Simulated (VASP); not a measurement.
Here is a VASP 6.6.1 calculation.

Contents of run.py:

```python
from ase.calculators.vasp import Vasp
from ase.dft.bandgap import bandgap
from ase.io import read

atoms = read('POSCAR')
atoms.set_initial_magnetic_moments([1.0, 1.0, 0.0])
calc = Vasp(
    directory='calc',
    xc='pbesol',
    pp='PBE',
    setups='recommended',
    pp_version='54',
    prec='Accurate',
    encut=520,
    ediff=1e-06,
    ismear=0,
    sigma=0.1,
    lreal=False,
    lasph=True,
    nelm=150,
    algo='Fast',
    isif=2,
    lwave=False,
    lcharg=False,
    ispin=2,
    lorbit=11,
    lmaxmix=4,
    kpts=[12, 12, 7],
    gamma=True,
    nbands=22,
)
atoms.calc = calc

print('energy (eV):', atoms.get_potential_energy())
print('free energy (eV):', atoms.get_potential_energy(force_consistent=True))
print('forces (eV/A):')
print(atoms.get_forces())
print('stress (eV/A^3, Voigt):', atoms.get_stress())
print('Fermi level (eV):', calc.get_fermi_level())
print('moment (muB):', atoms.get_magnetic_moment())
print('site moments (muB):', atoms.get_magnetic_moments())
gap, top, bottom = bandgap(calc)
print('band gap (eV):', gap, 'from (spin, k, band)', top, 'to', bottom)
```

File POSCAR:

```
Ni2H
1.0
    2.5155609396      0.0000000000      0.0000000000
   -1.2577804698      2.1785396785      0.0000000000
    0.0000000000      0.0000000000      4.1837075020
Ni H
2 1
Direct
    0.0000000000      0.0000000000      0.7705680900
    0.6666666667      0.3333333333      0.2886954600
    0.3333333333      0.6666666667      0.0247354500
```

Potentials or basis: VASP PAW PBE potentials, release 54 (Ni, H).

Run with:

```bash
$ python run.py
```

**Question.** Estimate the pressure.

**Answer.** -1.6 GPa.

**Question.** Predict the largest force.

**Answer.** 0.039 eV/Å.

**Question.** Estimate the net moment.

**Answer.** 0.34 μB per cell.

Stress tensor (GPa, compression positive):
```
-1.27  0.00  0.00
 0.00 -1.27  0.00
 0.00  0.00 -2.29
```

Caveat: the PAW data sets were made with another functional, which shifts forces and pressure a little.

Run time: the PBEsol single point behind this (3 atoms in its input) took 99 s of wall time on one MPI rank of Intel Xeon Platinum 8488C (Sapphire Rapids). The host was shared with other jobs, which can slow a run.
